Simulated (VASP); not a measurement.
Nb4GaSe8:

```
Nb Ga Se
1.0
     0.00000    5.21000    5.21000
     5.21000    0.00000    5.21000
     5.21000    5.21000    0.00000
Nb Ga Se
4 1 8
Direct
  0.39690 0.39690 0.39690
  0.80930 0.39690 0.39690
  0.39690 0.39690 0.80930
  0.39690 0.80930 0.39690
  0.00000 0.00000 0.00000
  0.63570 0.63570 0.63570
  0.09290 0.63570 0.63570
  0.63570 0.63570 0.09290
  0.63570 0.09290 0.63570
  0.13440 0.13440 0.13440
  0.59680 0.13440 0.13440
  0.13440 0.13440 0.59680
  0.13440 0.59680 0.13440
```

| Property | Result |
| --- | --- |
| Program | VASP 6.6.1 |
| Task | relaxation of cell and atoms |
| Functional | r2SCAN |
| Potentials or basis | VASP PAW PBE potentials, release 64 (Nb_sv, Ga_d, Se) |
| Cutoff | 600 eV |
| k mesh | 6 × 6 × 6 |
| Occupations | methfessel-paxton, width 0.1 eV |
| Spin | no spin polarisation |

At the start: pressure 1.1 GPa; volume 21.76 Å³/atom.

Question: How do energy, volume and symmetry change on relaxing?

Answer: Over 7 steps the energy falls by 2.4 meV/atom and the volume is 22.19 Å³/atom (+2.0 %); space group F-43m (No. 216, to 0.05 Å).

Step by step:
| step | energy change (eV) | largest force (eV/Å) | pressure (GPa) | volume (Å³) |
| --- | --- | --- | --- | --- |
| 1 | 0.0000 | 0.1966 | 1.12 | 282.84 |
| 2 | -0.0197 | 0.3216 | -0.80 | 289.09 |
| 3 | -0.0217 | 0.2917 | -0.39 | 287.63 |
| 4 | -0.0295 | 0.1591 | 0.19 | 288.13 |
| 5 | -0.0304 | 0.0930 | 0.05 | 288.01 |
| 6 | -0.0316 | 0.0263 | 0.00 | 288.32 |
| 7 | -0.0317 | 0.0017 | -0.02 | 288.43 |

Final structure:
```xyz
13
Lattice="0.0000 5.2441 5.2441 5.2441 0.0000 5.2441 5.2441 5.2441 0.0000" Properties=species:S:1:pos:R:3 pbc="T T T"
Nb    4.1670    4.1670    4.1670
Nb    4.1670    6.3212    6.3212
Nb    6.3212    6.3212    4.1670
Nb    6.3212    4.1670    6.3212
Ga    0.0000    0.0000    0.0000
Se    6.6527    6.6527    6.6527
Se    6.6527    3.8355    3.8355
Se    3.8355    3.8355    6.6527
Se    3.8355    6.6527    3.8355
Se    1.4061    1.4061    1.4061
Se    1.4061    3.8380    3.8380
Se    3.8380    3.8380    1.4061
Se    3.8380    1.4061    3.8380
```

Caveat: the PAW data sets were made with another functional, which shifts forces and pressure a little.

Time and hardware: the r2SCAN cell relaxation behind this (13 atoms in its input) needed 20 min of wall time on 4 MPI ranks of Intel Xeon 6975P-C (Granite Rapids). Launch command: `mpirun -np 4 vasp_std > vasp.out`. The host was shared with other jobs.
